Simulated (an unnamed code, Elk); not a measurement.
## unnamed-code LAPW against Elk on Na

```xyz
1
Lattice="-2.1175 2.1175 2.1175 2.1175 -2.1175 2.1175 2.1175 2.1175 -2.1175" Properties=species:S:1:pos:R:3 pbc="T T T"
Na    0.0000    0.0000    0.0000
```

The cell is a measured one (Crystallography Open Database entry 9011002); the temperature and pressure of the measurement aren't taken into account, and nothing was relaxed.

All numbers are computed: DFT, PBE, all-electron LAPW, scalar-relativistic (unnamed code); DFT, PBE, all-electron APW+lo, Dirac cores, scalar-relativistic bands (Elk 11.2.3 with local patches).

For LAPW: a Γ-centred 11×11×11 k mesh, Fermi–Dirac smearing of 0.03 eV, basis error target 0.5 meV/atom, no spin polarisation. Elk uses a Γ-centred 11×11×11 k mesh, Fermi–Dirac smearing of 0.0544 eV, R·Kmax = 8 on the mean sphere radius, lmax = 10; local orbitals for empty d or f shells were added to the species files.

Levels are in eV from the Fermi level of each run, named by the unnamed code's filling and matched by band index.

(1) Give the gap or its absence and band levels at some symmetry points as each program finds them.

(2) How closely do the listed levels (all under 8 eV) agree, and where least?

Results:

(1) Gap: none: with an odd electron count and no spin polarisation the bands can't all be full, a metal in this set-up (spin order or a larger cell could open a gap).
| quantity | unnamed code | Elk | difference |
| --- | --- | --- | --- |
| third level below zero at Γ (0.000, 0.000, 0.000) | -24.934 | -24.944 | -0.010 |
| highest filled level at Γ (0.000, 0.000, 0.000) | -3.235 | -3.254 | -0.019 |
| third level below zero at P (0.250, 0.250, 0.250) | -24.950 | -24.960 | -0.010 |
| lowest empty level at P (0.250, 0.250, 0.250) | 2.672 | 2.657 | -0.015 |
| third level below zero at N (0.000, 0.000, 0.500) | -24.967 | -24.977 | -0.010 |
| highest filled level at N (0.000, 0.000, 0.500) | -24.934 | -24.944 | -0.010 |
| lowest empty level at N (0.000, 0.000, 0.500) | 0.740 | 0.726 | -0.014 |

(2) On average within 13 meV; the largest difference is 19 meV, for the highest filled level at Γ (0.000, 0.000, 0.000). Mesh, smearing or basis can differ between the runs, so the differences give a measure of numerical error and don't rank the programs.

Wall-clock times: unnamed code, 2.3 s on one thread of Arm Neoverse V2. The unnamed code was a development build.
